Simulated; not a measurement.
CdGa2Se4 (space group I-4) relaxed with several functionals (plane waves to 420 eV, scalar-relativistic PAW, no spin-orbit coupling, symmetry kept). The database cell has 25.28 Å³/atom; its temperature or method isn't stated, so the comparison with it is no error of the functional. No moments.

```json
{"functional": "PBE", "conventional cell": "a = 5.868 Å, b = 5.868 Å, c = 10.979 Å, α = 90.00°, β = 90.00°, γ = 90.00°", "V (Å³/atom)": "27.00", "against the database cell (%)": "6.8", "gap on mesh (eV)": "1.34", "largest moment (μB)": "0.00"}
{"functional": "PBEsol", "conventional cell": "a = 5.729 Å, b = 5.729 Å, c = 10.773 Å, α = 90.00°, β = 90.00°, γ = 90.00°", "V (Å³/atom)": "25.26", "against the database cell (%)": "-0.1", "gap on mesh (eV)": "1.37", "largest moment (μB)": "0.00"}
{"functional": "PBE+D3(BJ)", "conventional cell": "a = 5.738 Å, b = 5.738 Å, c = 10.815 Å, α = 90.00°, β = 90.00°, γ = 90.00°", "V (Å³/atom)": "25.43", "against the database cell (%)": "0.6", "gap on mesh (eV)": "1.42", "largest moment (μB)": "0.00"}
```

Wall times with 7 atoms in the input, where recorded: PBE cell relaxation, 4 min; PBEsol cell relaxation, 4.6 min; PBE+D3(BJ) cell relaxation, 5.3 min. They ran on 2 threads of Arm Neoverse V1. This isn't a like-for-like benchmark. The hosts were shared, so the times are rough. The program was a development build.
